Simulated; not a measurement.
**Calculated quadrupolar parameters for LiH2ClO**

The cell is a computed structure from the Materials Project (it need not be an observed phase), taken as it stands.

```cif
data_LiH2ClO
_symmetry_space_group_name_H-M 'Cmcm'
_symmetry_Int_Tables_number 63
_cell_length_a 7.6697
_cell_length_b 7.8478
_cell_length_c 7.7083
_cell_angle_alpha 90.000
_cell_angle_beta 90.000
_cell_angle_gamma 90.000
loop_
_atom_site_label
_atom_site_type_symbol
_atom_site_symmetry_multiplicity
_atom_site_Wyckoff_symbol
_atom_site_fract_x
_atom_site_fract_y
_atom_site_fract_z
Li1 Li 4 b 0.5000 0.0000 0.0000
Li3 Li 4 c 0.5000 0.6797 0.7500
H H 16 h 0.3993 0.6885 0.0697
Cl Cl 8 g 0.2563 0.0297 0.2500
O O 8 f 0.5000 0.2610 0.5063
```

One atom of each set is listed; the run and its k-mesh use a cell of 20 atoms with edges of 5.49, 5.49, 7.71 Å.

Level of theory: DFT, PBE, plane waves and PAW, scalar-relativistic, 420 eV cutoff, Γ-centred 4×4×3 k-points, Fermi–Dirac smearing 0.02 eV.

C_Q = eQV_zz/h, which is 24.18 MHz for Q = 1 b and V_zz = 10²¹ V/m²; η = (V_xx − V_yy)/V_zz.

6Li: I = 1, Q = -0.8080 mb; H-2: I = 1, Q = 2.858 mb; ³⁷Cl: I = 3/2, Q = -63.93 mb; ¹⁷O: I = 5/2, Q = -25.58 mb. Quadrupole moments are those of Pyykkö's year-2017 table.

```csv
site,atoms,first shell,V_zz (10²¹ V/m²),η,C_Q (MHz)
Li1,2,"2 O at 2.05 Å, 4 Cl at 2.69 Å",-0.21,0.12,0.004
Li3,2,"2 O at 2.03 Å, 4 Cl at 2.56–2.95 Å; also 2 Li at 3.17 Å",-0.22,0.06,0.004
H,8,1 O at 1.00 Å; also 1 Cl at 2.22 Å,3.24,0.13,0.224
Cl,4,4 Li at 2.56–2.95 Å; also 2 H at 2.22 Å,-0.79,0.96,1.23
O,4,"2 H at 1.00 Å, 2 Li at 2.03–2.05 Å",-13.56,0.74,8.39
```

At H V_zz points along its bond to O (within 3°).

The largest force is 0.3 eV/Å, so the atoms aren't at the calculated equilibrium and relaxing them would move these values. With these PAW files V_zz is typically within 2 to 3 % of all-electron values, but misses above 10 % occur on Li. The lattice is static: at room temperature water may turn and average the couplings of its hydrogen. Where η is near 1 the sign of V_zz means little.

Hardware: 1 thread of Arm Neoverse V2 (aarch64; 8 cores open to the job, memory cap 2.5 GiB, no GPU), a shared host with a load of 0.8 a core. Wall time 14 s, CPU time 14 s, peak memory 0.52 GiB.
